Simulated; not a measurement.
**Computed properties of ZnCl2 (R-3m)**

All numbers come from a PAW code. The values are computed, spin-unpolarised, and not measurements.

Structure: a 3-atom cell of ZnCl2 started from a crystallographic database, at its r2SCAN+rVV10 minimum. The symmetry is R-3m (No. 166, trigonal); conventional cell a = 3.535 Å, c = 17.427 Å, 20.95 Å³ an atom. Zn is surrounded by 6 Cl at 2.45 Å; Cl is surrounded by 3 Zn at 2.45 Å.

```
Zn Cl
1.0
     1.76727    1.02033    5.80912
    -1.76727    1.02033    5.80912
     0.00000   -2.04067    5.80912
Zn Cl
1 2
Direct
  0.00000 0.00000 0.00000
  0.25512 0.25512 0.25512
  0.74488 0.74488 0.74488
```

Band edges at fixed r2SCAN+rVV10 geometry:

| level | k mesh | gap (eV) | kind | edges | least direct gap (eV) | rough cost |
| --- | --- | --- | --- | --- | --- | --- |
| LDA | 8×8×8 | 3.98 | indirect | (0.328, 0.458, 0.458) → Γ | 4.07 | 5 core-seconds |
| r2SCAN | 8×8×8 | 4.99 | indirect | (0.328, 0.458, 0.458) → F | 5.06 | 13 core-seconds |
| HSE06 | 6×6×6 | 5.85 | indirect | (0.328, 0.458, 0.458) → Γ | 5.97 | 7 core-minutes |
| DDH-PBE0 | 6×6×6 | 6.83 | indirect | (0.328, 0.458, 0.458) → Γ | 6.96 | 9 core-minutes |
| PBE0 | 6×6×6 | 6.57 | indirect | (0.328, 0.458, 0.458) → Γ | 6.69 | 8 core-minutes |
| r2SCAN0 | 6×6×6 | 7.03 | indirect | (0.328, 0.458, 0.458) → Γ | 7.15 | 12 core-minutes |

Wave cutoffs: 420 eV, 500 eV (r2SCAN, r2SCAN0).
Points off the special ones are mesh points or PBE's searched band edges, reused at the other levels. PBE's own run along the path (4.30 eV) came before the search for the edges and missed one, so it isn't listed. Set aside, since their points miss a band edge that the other levels read or their mesh is too coarse: LC-ωPBE.
Costs come from shared machines and give only the order.

With HSE06 the valence top lies at k = (0.328, 0.458, 0.458) and the conduction bottom at Γ, 5.85 eV higher; the smallest vertical gap, at Γ, is 5.97 eV.

All these functionals give a gap of the same kind, indirect.

Coordinates of k points refer to the reciprocal vectors of the primitive cell of the runs.
